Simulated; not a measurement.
Before relaxation, O put at a top Al site (AlRu, Pm-3m (No. 221), (1 0 0) face):

```
CELL_PARAMETERS angstrom
2.97641 0.00000 0.00000
0.00000 2.97641 0.00000
0.00000 0.00000 26.44102
ATOMIC_POSITIONS crystal
Ru 0.50000 0.50000 0.32147
Al 0.00000 0.00000 0.37775
Ru 0.50000 0.50000 0.43404
Al 0.00000 0.00000 0.48957
Ru 0.50000 0.50000 0.54750
Al 0.00000 0.00000 0.59499
O 0.00000 0.00000 0.66609
```

All numbers below come from DFT PBEsol, scalar-relativistic, plane waves, PAW. Cutoff 420 eV; k points 10×10×1 on the computed 7-atom cell (Γ-centred); Gaussian smearing, width 0.10 eV; no spin polarisation. The cell repeats along c with a dipole correction in the vacuum.

Atoms 1, 2, 3 (counted from 1) are held. The cell is fixed. Force threshold 0.03 eV/Å.

Problem. Where does it end?

Solution. The energy falls by 0.492 eV in 6 steps, to:

```yaml
crystal:
  lattice:
    - [2.97641, 0.00000, 0.00000]
    - [0.00000, 2.97641, 0.00000]
    - [0.00000, 0.00000, 26.44102]
  atoms:
    - { symbol: Ru, position: [0.50000, 0.50000, 0.32147] }
    - { symbol: Al, position: [0.00000, 0.00000, 0.37775] }
    - { symbol: Ru, position: [0.50000, 0.50000, 0.43404] }
    - { symbol: Al, position: [0.00000, 0.00000, 0.48986] }
    - { symbol: Ru, position: [0.50000, 0.50000, 0.54510] }
    - { symbol: Al, position: [0.00000, 0.00000, 0.60252] }
    - { symbol: O, position: [0.00000, 0.00000, 0.66659] }
```

The end is the local minimum or symmetric point that this start leads to. The slab is only 7.4 Å thick, so the energy isn't converged with thickness.

Spin polarisation was left out, and a magnetic state may lie lower.

Cost: 1 run of about 2.1 core-minutes, on Arm Neoverse V2 (shared hosts).